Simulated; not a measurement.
An inverse problem

Cell vectors (Å):

```
4.8353 0.0000 0.0000
0.0000 4.8353 0.0000
0.0000 0.0000 4.8353
```

```tsv
atom	a	b	c
La	0.0000	0.5000	0.5000
La	0.5000	0.5000	0.0000
La	0.5000	0.0000	0.5000
X	0.0000	0.0000	0.0000
```

Theory: LDA, PAW on the program's default frozen-core files (fitted under PBE), scalar-relativistic. k mesh 8×8×8, strains of ±0.008, Fermi-Dirac smearing of 0.100 eV.

Elastic constants of a crystal by Kohn-Sham DFT: slopes of the stress over finite engineering strains of the given cell, Voigt indices, Cartesian axes as in the cell vectors.

```csv
index,elastic (GPa)
11,69.3
12,35.3
44,30.8
```

Question: All X atoms are one element. Which one was computed?

Answer: Al; the crystal is La$_{3}$Al (Pm-3m, a database entry that needn't be its stable phase).

Caveats: frozen-core PAW files fitted under PBE, their cores solved anew for the functional of the run; responses of metals move with mesh and smearing.

Cost: the LDA elastic-constant run behind this (4 atoms in its input) took 1.8 min on 2 threads of Intel Xeon at 2.5 GHz (Skylake/Cascade Lake), with a peak memory of 0.56 GiB. The host was shared, and the program was a development build.
